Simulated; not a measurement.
# Sb (Im-3m): notebook

Aim: see how the results for Sb move with the level of theory and the settings. Levels: BLYP, PBE. Tasks: relaxation of cell and atoms, single point.

All numbers are computed with an electronic-structure code; they aren't measurements. Logs are shortened: lines on timing, memory, paths and dates and some standing lists are left out, and cuts for length are marked.

## 1. Starting point

It takes space group Im-3m (No. 229, cubic). The conventional cell has a = 3.743 Å, b = 3.743 Å, c = 3.743 Å, α = 90.00°, β = 90.00°, γ = 90.00°. Around Sb (site symmetry m-3m) lie 8 Sb at 3.24 Å.

This isn't the form of Sb at room conditions, which is rhombohedral.

## 2. Relaxation of cell and atoms, BLYP

input.yaml reads:

```yaml
crystal:
  lattice:
    - [-1.8713408863, 1.8713408863, 1.8713408863]
    - [1.8713408863, -1.8713408863, 1.8713408863]
    - [1.8713408863, 1.8713408863, -1.8713408863]
  atoms:
    - { symbol: Sb, position: [0.0, 0.0, 0.0] }
hamiltonian:
  xc: blyp
  pseudopotentials: { kind: paw }
kpoints:
  mp_grid: { grid: [10, 10, 10] }
scf:
  occupations: { method: fermi_dirac, width: 0.05 }
output:
  forces: true
  stress: true
  eigenvalues: true
relax:
  f_tol: 0.01
  max_steps: 40
  cell: { stress_tol: 0.05 }
```

Potentials or basis: built-in PAW.

Command:

```
> dft run input.yaml --threads 2 --pin off --max-ram 5632MiB --backend cpu --events-out ev --progress --plain --runs-dir out
```

The program printed:

```text
Warning: RAYON_NUM_THREADS=2 ignored (pool sized by the plan → 2); use --threads N
Engine: dft, x86_64-unknown-linux-gnu
Pseudopotentials: kind: paw
Pseudopotential: Sb, paw, valence charge 15, recommended cutoff 420 eV (normal), Sb.paw
Functional definition: BLYP
  parameter beta = 0.0042
  parameter a = 0.04918
  parameter b = 0.132
  parameter c = 0.2533
  parameter d = 0.349
  exchange = b88_x(beta = beta)
  correlation = lyp_c(a = a, b = b, c = c, d = d)
Crystal: 1 atoms, lattice volume = 26.213 Å³
Basis set: ecut = 420 eV, 531 PW (Γ), exchange–correlation on 48×48×48 points (8 copies of the dense FFT grid, shifted against one another)
Bands: 12, of which v1, the nominal top of the filled ones, is band 8 counted from 1 (7 counted from 0)
Symmetry: 48 space group operations
Space group: Im-3m (ITA 229), of the structure as read, at distance tolerance 3.0e-5 Å
k-points: 47 of 1000
Non-local potential: Sb, projectors of the file, l = 0: 2, l = 1: 2, l = 2: 2, l = 3: 2
PAW form: soft (Blöchl's): semilocal exchange-correlation on the pseudo side does not see the compensation charge
PAW frozen core: Sb, regenerated for the run's functional, and the local potential with it (the file was generated under x = pbe(κ = 0.804, μ = 0.2195149727645171), c = pbe(β = 0.06672455060314922))
PAW one-centre angular grid: Sb, 590 points (default); XC on 64 Gauss nodes
Initial density: superposition of atomic densities (neutral atoms: chi_scale 0, normalization atom), corrected by the library's trained network
Initial wavefunctions: pseudopotential atomic-orbital guess
Functional: x = b88, c = lyp
SCF iter   1: F=—  HF=-6500.732832 eV  |F-HF|=—  |Δ(HF+E_count)|=         —  Δρ=7.77e-3  dr2=1.36e-2  ethr=1.77e-3  ⟨swp⟩=5.4  Hψ=3335  notcnv=0
preconditioner: auto → Kerker (q_TF=auto, 2.486 Å⁻¹)  [metal: Δε(μ)=0.018 eV  Ē_g=12.794 eV  σ=0.050 eV  W_gap=0.09  n_scr=12 (ndim 8)  ℏωp=16.2 eV  f_vac=0.000  D(μ)=1.16/eV (n_scr^D=12)]
SCF iter   2: F=—  HF=-6500.730218 eV  |F-HF|=—  |Δ(HF+E_count)|=   2.61e-3  Δρ=5.13e-3  dr2=5.88e-3  ethr=9.07e-5  ⟨swp⟩=1.3  Hψ=956  notcnv=0
SCF iter   3: F=—  HF=-6500.729086 eV  |F-HF|=—  |Δ(HF+E_count)|=   1.13e-3  Δρ=1.42e-3  dr2=4.40e-4  ethr=3.92e-5  ⟨swp⟩=2.0  Hψ=855  notcnv=0
SCF iter   4: F=—  HF=-6500.728948 eV  |F-HF|=—  |Δ(HF+E_count)|=   1.38e-4  Δρ=8.23e-4  dr2=1.46e-4  ethr=2.93e-6  ⟨swp⟩=2.0  Hψ=906  notcnv=0
SCF iter   5: F=—  HF=-6500.728929 eV  |F-HF|=—  |Δ(HF+E_count)|=   1.98e-5  Δρ=2.67e-4  dr2=1.40e-5  ethr=9.74e-7  ⟨swp⟩=2.0  Hψ=904  notcnv=0
SCF iter   6: F=—  HF=-6500.728917 eV  |F-HF|=—  |Δ(HF+E_count)|=   1.16e-5  Δρ=6.18e-5  dr2=7.61e-7  ethr=9.31e-8  ⟨swp⟩=2.0  Hψ=899  notcnv=0
SCF iter   7: F=-6500.728917 eV  HF=-6500.728917 eV  |F-HF|=8.49e-9  |Δ(HF+E_count)|=   5.02e-7  Δρ=7.40e-6  dr2=1.12e-8  ethr=6.67e-10  ⟨swp⟩=4.7  Hψ=2743  notcnv=0
SCF 1 converged in 7 iterations: F = -6500.728917 eV  dr2 = 1.12e-8
relax step   1: F+E_penalty+E_count = -6500.72891653 eV  Δ(F+E_penalty+E_count) = +0.000e0 eV  max|allowed force component| = 0.000e0 eV/Å  Δτ_max = 0.0000 Å  P = +8.973 GPa  Ω = 26.213 Å³  (7 SCF iters, dr2 threshold 1.00e-7 eV, accepted)
Crystal: 1 atoms, lattice volume = 30.237 Å³
Basis set: ecut = 420 eV, 603 PW (Γ), exchange–correlation on 48×48×48 points (8 copies of the dense FFT grid, shifted against one another)
Initial density: handed on by an earlier stage of this run
Initial wavefunctions: those handed on with the density
iter 1 solved again at ethr=7.41e-6 eV; its pass at ethr=3.10e-3 eV (dr2=1.11e-3 eV) is discarded
SCF iter   1: F=—  HF=-6500.827470 eV  |F-HF|=—  |Δ(HF+E_count)|=         —  Δρ=2.00e-3  dr2=1.04e-3  ethr=7.41e-6  ⟨swp⟩=2.2  Hψ=5539  notcnv=0
preconditioner: auto → Kerker (q_TF=auto, 2.427 Å⁻¹)  [metal: Δε(μ)=0.071 eV  Ē_g=11.936 eV  σ=0.050 eV  W_gap=0.31  n_scr=12 (ndim 8)  ℏωp=15.1 eV  f_vac=0.000  D(μ)=1.02/eV (n_scr^D=12)]
SCF iter   2: F=—  HF=-6500.827779 eV  |F-HF|=—  |Δ(HF+E_count)|=   3.09e-4  Δρ=1.37e-3  dr2=5.32e-4  ethr=6.93e-6  ⟨swp⟩=1.0  Hψ=564  notcnv=0
SCF iter   3: F=—  HF=-6500.828115 eV  |F-HF|=—  |Δ(HF+E_count)|=   3.36e-4  Δρ=2.20e-4  dr2=1.71e-5  ethr=3.54e-6  ⟨swp⟩=2.0  Hψ=673  notcnv=0
SCF iter   4: F=—  HF=-6500.828129 eV  |F-HF|=—  |Δ(HF+E_count)|=   1.42e-5  Δρ=3.81e-5  dr2=4.27e-7  ethr=1.14e-7  ⟨swp⟩=2.0  Hψ=686  notcnv=0
SCF iter   5: F=-6500.828129 eV  HF=-6500.828129 eV  |F-HF|=2.93e-9  |Δ(HF+E_count)|=   3.61e-8  Δρ=7.45e-6  dr2=6.46e-9  ethr=6.67e-10  ⟨swp⟩=6.7  Hψ=2864  notcnv=0
SCF 2 converged in 5 iterations: F = -6500.828129 eV  dr2 = 6.46e-9
relax step   2: F+E_penalty+E_count = -6500.82812896 eV  Δ(F+E_penalty+E_count) = -9.921e-2 eV  max|allowed force component| = 0.000e0 eV/Å  Δτ_max = 0.0000 Å  P = +0.090 GPa  Ω = 30.237 Å³  energy of the carried Pulay correction = -8.984e-4 eV  (5 SCF iters, dr2 threshold 1.00e-7 eV, accepted)
Crystal: 1 atoms, lattice volume = 30.284 Å³
iter 1 solved again at ethr=4.14e-9 eV; its pass at ethr=3.10e-3 eV (dr2=6.22e-7 eV) is discarded
SCF iter   1: F=—  HF=-6500.828134 eV  |F-HF|=—  |Δ(HF+E_count)|=         —  Δρ=1.92e-5  dr2=1.05e-7  ethr=4.14e-9  ⟨swp⟩=3.0  Hψ=4840  notcnv=0
preconditioner: auto → Kerker (q_TF=auto, 2.427 Å⁻¹)  [metal: Δε(μ)=0.078 eV  Ē_g=11.928 eV  σ=0.050 eV  W_gap=0.35  n_scr=12 (ndim 8)  ℏωp=15.1 eV  f_vac=0.000  D(μ)=1.01/eV (n_scr^D=12)]
SCF iter   2: F=—  HF=-6500.828135 eV  |F-HF|=—  |Δ(HF+E_count)|=   1.06e-6  Δρ=1.26e-5  dr2=5.35e-8  ethr=7.01e-10  ⟨swp⟩=1.0  Hψ=564  notcnv=0
SCF iter   3: F=-6500.828135 eV  HF=-6500.828135 eV  |F-HF|=1.10e-9  |Δ(HF+E_count)|=   1.85e-8  Δρ=2.62e-6  dr2=2.59e-9  ethr=1.34e-10  ⟨swp⟩=4.0  Hψ=2553  notcnv=0
SCF 3 converged in 3 iterations: F = -6500.828135 eV  dr2 = 2.59e-9
relax step   3: F+E_penalty+E_count = -6500.82813511 eV  Δ(F+E_penalty+E_count) = -6.149e-6 eV  max|allowed force component| = 0.000e0 eV/Å  Δτ_max = 0.0000 Å  P = +0.019 GPa  Ω = 30.284 Å³  energy of the carried Pulay correction = -9.081e-4 eV  (3 SCF iters, dr2 threshold 2.00e-8 eV, accepted)
Initial wavefunctions: pseudopotential atomic-orbital guess (no wavefunctions were taken with the density)
iter 1 solved again at ethr=1.92e-7 eV; its pass at ethr=3.10e-3 eV (dr2=2.88e-5 eV) is discarded
SCF iter   1: F=—  HF=-6500.828820 eV  |F-HF|=—  |Δ(HF+E_count)|=         —  Δρ=1.03e-4  dr2=3.81e-7  ethr=1.92e-7  ⟨swp⟩=2.9  Hψ=4803  notcnv=0
preconditioner: auto → Kerker (q_TF=auto, 2.427 Å⁻¹)  [metal: Δε(μ)=0.078 eV  Ē_g=11.927 eV  σ=0.050 eV  W_gap=0.35  n_scr=12 (ndim 8)  ℏωp=15.1 eV  f_vac=0.000  D(μ)=1.01/eV (n_scr^D=12)]
SCF iter   2: F=—  HF=-6500.828823 eV  |F-HF|=—  |Δ(HF+E_count)|=   2.65e-6  Δρ=5.28e-5  dr2=9.19e-8  ethr=2.54e-9  ⟨swp⟩=2.9  Hψ=927  notcnv=0
SCF iter   3: F=—  HF=-6500.828823 eV  |F-HF|=—  |Δ(HF+E_count)|=   5.29e-7  Δρ=5.15e-6  dr2=1.09e-9  ethr=6.12e-10  ⟨swp⟩=2.8  Hψ=875  notcnv=0
SCF iter   4: F=—  HF=-6500.828823 eV  |F-HF|=—  |Δ(HF+E_count)|=   6.26e-9  Δρ=6.41e-7  dr2=7.06e-11  ethr=7.26e-12  ⟨swp⟩=2.7  Hψ=854  notcnv=0
SCF iter   5: F=-6500.828823 eV  HF=-6500.828823 eV  |F-HF|=9.09e-13  |Δ(HF+E_count)|=  9.00e-11  Δρ=1.04e-7  dr2=3.67e-12  ethr=1.00e-12  ⟨swp⟩=6.2  Hψ=2441  notcnv=0
SCF 4 converged in 5 iterations: F = -6500.828823 eV  dr2 = 3.67e-12
relax step   4: F+E_penalty+E_count = -6500.82882313 eV  Δ(F+E_penalty+E_count) = -6.880e-4 eV  max|allowed force component| = 0.000e0 eV/Å  Δτ_max = 0.0000 Å  P = +0.009 GPa  Ω = 30.284 Å³  stress off target by 9.09e-3 GPa  SCF on the basis re-selected at this cell (its energy is not comparable with the rows above)  (5 SCF iters)
basis re-selected at this cell: Δ(F+E_penalty+E_count) = -6.880e-4 eV, ΔP = -0.010 GPa vs the last step (what re-selecting the basis moved, of the pressure what is left beyond the Pulay correction that the steps carried, after the strain that the cell walked since its last selection, with what the two solves' SCF thresholds leave and, on support functions, any second-order correction that the steps lacked; it is no measure of the basis error at this ecutwfc). This SCF's stress stands 9.09e-3 GPa from its target on what of the cell is left free (relax.cell.stress_tol is 5.00e-2 GPa) and its largest allowed force component is 0.00e0 eV/Å (relax.f_tol is 1.00e-2 eV/Å): within both
SCF converged after 5 iterations
Free energy (F): -6500.828823 eV
Harris-Foulkes:  -6500.828823 eV  (|F-HF|=9.09e-13)
Internal energy: -6500.820772 eV  (E = F + TS)
E sigma→0 (E₀):  -6500.824798 eV
Entropy (-TS):   -0.008051 eV (-8.051 meV/atom)
Fermi energy:    10.190366 eV
--- Per-component energies (eV) ---
  E_band       = -162.637056
  E_kinetic    = 206.687660
  E_local      = -1526.513959  (includes V_loc(G=0)·N_el)
  E_nonlocal   = 357.741465
  E_hartree    = 690.771036
  E_xc         = -136.258285
  E_vxc        = -93.069974  (∫ρ·V_xc dr)
  E_paw        = -4591.988324  (= ΣΔE_a)
  E_vpaw       = -489.024385  (= ΣTr[D̂ρ^β])
  E_aug_tail   = -0.000002  (compensation charges beyond the density's cutoff)
  E_ewald      = -1501.189048
  E_core_change = -0.071317  (= ΣΔE_core)
  E_smearing   = -0.008051  (= −TS)
  E_closure    = 0.000000  (closes the sum)
  Σ components = -6500.828823   (vs F -6500.828823, Δ=0.00e0)
--- Forces (eV/Å), atoms counted from 1 ---
  atom   1  Sb     0.00000000    -0.00000000    -0.00000000
  max |Σ_I F_I| component: 1.91e-30 eV/Å
--- Stress (GPa, compression-positive) ---
        0.009093      -0.000000      -0.000000
       -0.000000       0.009093       0.000000
       -0.000000       0.000000       0.009093
  P = ⅓ Tr σ = 0.0091 GPa (0.091 kbar)
--- Band table (eV; the first three rows and the last of 47) ---
  k-point 0: bands = ["-18.9196", "-18.9196", "-18.9196", "-18.8732", "-18.8732", "-1.7745", "14.6658", "14.6658", "14.6658", "20.9706", "20.9706", "20.9706"]
  k-point 1: bands = ["-18.9208", "-18.9169", "-18.9122", "-18.8747", "-18.8736", "-1.5916", "13.4262", "14.1858", "14.5565", "19.8192", "19.9673", "21.5986"]
  k-point 2: bands = ["-18.9240", "-18.9106", "-18.8928", "-18.8779", "-18.8746", "-1.0509", "11.0040", "13.2296", "14.2630", "18.3898", "18.8582", "21.4191"]
  k-point 46: bands = ["-18.9184", "-18.9184", "-18.8487", "-18.8487", "-18.8487", "3.9088", "8.4746", "8.4746", "8.4746", "13.8484", "13.8484", "27.0289"]
--- Relaxed structure (3 steps of the walk, 3 accepted, 1 SCFs on fresh bases) ---
  F+E_penalty+E_count = -6500.82882313 eV   max|allowed force component| = 0.000e0 eV/Å   (the final SCF, on the basis selected at the relaxed cell)
  cell:  # Å, volume = 30.2835 Å³
    - [-1.9635811530443221, 1.9635811530443221, 1.9635811530443221]
    - [1.9635811530443221, -1.9635811530443221, 1.9635811530443221]
    - [1.9635811530443221, 1.9635811530443221, -1.9635811530443221]
  atoms:
    - { symbol: Sb, position: [0.0, 0.0, 0.0] }
```

Run time: 2.2 s. Hardware: 2 threads of AMD EPYC 7R32 (Zen 2), shared host; peak memory 0.36 GiB.

What came out:

```yaml
Free_energy: -6500.8288 eV
Relaxed_volume: 30.28 Å³/atom
Relaxed_cell: a = 3.401 Å, b = 3.401 Å, c = 3.401 Å, α = 109.47°, β = 109.47°, γ = 109.47°
Space_group_after_relaxing_to_0.05_Å: Im-3m (No. 229)
Energy_gained_by_relaxing: 99.9 meV/atom
Ionic_steps: 4
Pressure_after_relaxing: 0.0 GPa
Band_gap_on_the_k_mesh: none (metal or under the smearing width)
```

Step by step:
```tsv
step	energy change (eV)	largest force (eV/Å)	volume (Å³)
1	0.0000	0.0000	26.21
2	-0.0992	0.0000	30.24
3	-0.0992	0.0000	30.28
4	-0.0999	0.0000	30.28
```

Final structure:
```cif
data_structure
_symmetry_space_group_name_H-M 'P 1'
_symmetry_Int_Tables_number 1
_cell_length_a 3.4010
_cell_length_b 3.4010
_cell_length_c 3.4010
_cell_angle_alpha 109.471
_cell_angle_beta 109.471
_cell_angle_gamma 109.471
_cell_volume 30.28
loop_
_atom_site_label
_atom_site_type_symbol
_atom_site_fract_x
_atom_site_fract_y
_atom_site_fract_z
_atom_site_occupancy
Sb1 Sb 0.00000 0.00000 0.00000 1
```

Caveat: the volume moved by over 15 %; the plane-wave basis is chosen anew once the cell has moved, so the energies of steps on either side of that aren't comparable; the PAW data sets come from PBE, with cores solved anew for the run's functional, which leaves a small shift of forces and pressure.

## 3. Single point, PBE

input.yaml: that of step 2 with these lines changed.

```diff
@@ -8,3 +8,3 @@
 hamiltonian:
-  xc: blyp
+  xc: pbe
   pseudopotentials: { kind: paw }
@@ -13,3 +13,3 @@
 scf:
-  occupations: { method: fermi_dirac, width: 0.05 }
+  occupations: { method: gaussian, width: 0.012 }
 output:
@@ -18,5 +18 @@
   eigenvalues: true
-relax:
-  f_tol: 0.01
-  max_steps: 40
-  cell: { stress_tol: 0.05 }
```

Potentials or basis: built-in PAW.

Command:

```
> dft run input.yaml --threads 2 --pin off --max-ram 5632MiB --backend cpu --events-out ev --progress --plain --runs-dir out
```

Run time: 0.55 s. Hardware: 2 threads of AMD EPYC 7R32 (Zen 2), shared host; peak memory 0.35 GiB.

The run converged. Its results:

- Free energy: -6484.2299 eV
- Pressure: 3.1 GPa
- Band gap on the k mesh: none (metal or under the smearing width)

Levels at points of the mesh, in eV from the Fermi level:
| k point | band 6 | band 7 | band 8 | band 9 | band 10 | band 11 |
| --- | --- | --- | --- | --- | --- | --- |
| (0.00, 0.00, 0.00) | -13.04 | 5.72 | 5.72 | 5.72 | 11.40 | 11.40 |
| (0.00, 0.00, -0.50) | -8.82 | -5.73 | 1.77 | 3.85 | 6.63 | 7.16 |
| (-0.50, -0.50, -0.50) | -5.45 | -2.03 | -2.03 | -2.03 | 2.95 | 2.95 |
